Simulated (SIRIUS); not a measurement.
TiGa:

```
CELL_PARAMETERS angstrom
2.79596 0.00000 0.00000
0.00000 2.79596 0.00000
0.00000 0.00000 3.95289
ATOMIC_POSITIONS crystal
Ga 0.00000 0.00000 0.00000
Ti 0.50000 0.50000 0.50000
```

The cell comes from a database or a generator and needn't be the stable form of this composition.

```yaml
Program: SIRIUS 7.12.0
Task: single point
Functional: PBE
Potentials_or_basis: all-electron FP-LAPW
Cutoff: 183 eV
Basis: apw+lo standard
k_mesh: 9 × 9 × 7
Occupations: fermi-dirac, width 0.05 eV
Spin: no spin polarisation
```

On this cell: largest force under 0.003 eV/Å; band gap on the k mesh none (metal or under the smearing width).

The same run follows on a disturbed copy (atoms moved at random):

```
Ga Ti
1.0
     2.79596    0.00000    0.00000
     0.00000    2.79596    0.00000
     0.00000    0.00000    3.95289
Ga Ti
1 1
Direct
  0.99424 0.00648 0.99819
  0.50032 0.51625 0.50440
```

Problem. What changes?

Solution. The energy (extrapolated to zero smearing) moves by +2.2 meV/atom; largest force 0.224 eV/Å; band gap on the k mesh none (metal or under the smearing width).

Forces on the atoms (eV/Å):
```
Ga   0.070  0.112  0.181
Ti  -0.070 -0.112 -0.181
```

Run times: of two timed runs behind this (PBE single point; inputs of 2 atoms), the shorter needed 63 s of wall time and the longer 3.5 min, on one thread of Arm Neoverse V1. The hosts were shared, so the times are rough.
